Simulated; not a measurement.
CaF$_{2}$: energy along a strain

CaF$_{2}$, Fm-3m, a = 5.463 Å (as given, not relaxed at this level: 2.2 GPa). The program: PBE, PAW, 420 eV, Γ-centred 8×8×8 mesh on 3 atoms, Gaussian smearing 0.05 eV; no spin polarisation. Cell vectors (Å): 0.000 2.731 2.731; 2.731 0.000 2.731; 2.731 2.731 0.000. The cell is strained by x per cent times the pattern (0 0 0 1 0 0) in the order xx yy zz yz xz xy (engineering shears), with fractional coordinates held. y is the free energy over the start, V0 = 13.583 Å³/atom. Symmetry makes y even in x.

| x (%) | y (meV/atom) |
| --- | --- |
| -4.00 | 2.69 |
| -2.00 | 0.71 |
| 0.00 | 0.00 |
| 0.50 | ? |
| 1.00 | 0.20 |
| 1.50 | 0.41 |
| 2.50 | 1.08 |
| 3.00 | 1.53 |
| 3.50 | 2.07 |

Fit y = c2 x² + c4 x⁴ to the other rows, get the stiffness along the pattern, and predict the missing energy.

Least squares on the rows shown. y = 0.1767 x² − 0.0005703 x⁴. The clamped-ion stiffness p·C·p = 2 × 1.767 eV × 160.2 / 13.583 Å³ = 42 GPa, which is C44 in these axes (second derivative at the start, which stands under stress). With a term in x⁶ added, the coefficient of x² becomes 0.1867, 6 % more, which shows how far this figure hangs on the form. At x = 0.50 the fit asked for gives 0.04 meV/atom. The run gave 0.05 meV/atom, so the fit is 0.01 meV/atom too low, within the rms miss on the fitted rows (0.01 meV/atom).

Cost: 9 of the runs behind this (PBE single point; inputs of 3 atoms) needed 1.5 to 2 s of wall time each (median 1.6 s), on one thread of Arm Neoverse V1 or Intel Xeon 6975P-C (Granite Rapids). Launch command: `dft run input.yaml --threads 1 --pin off --max-ram 2560MiB --backend cpu --events-out ev --progress --plain --runs-dir out`. The hosts were shared, so the times are rough. The program was a development build.
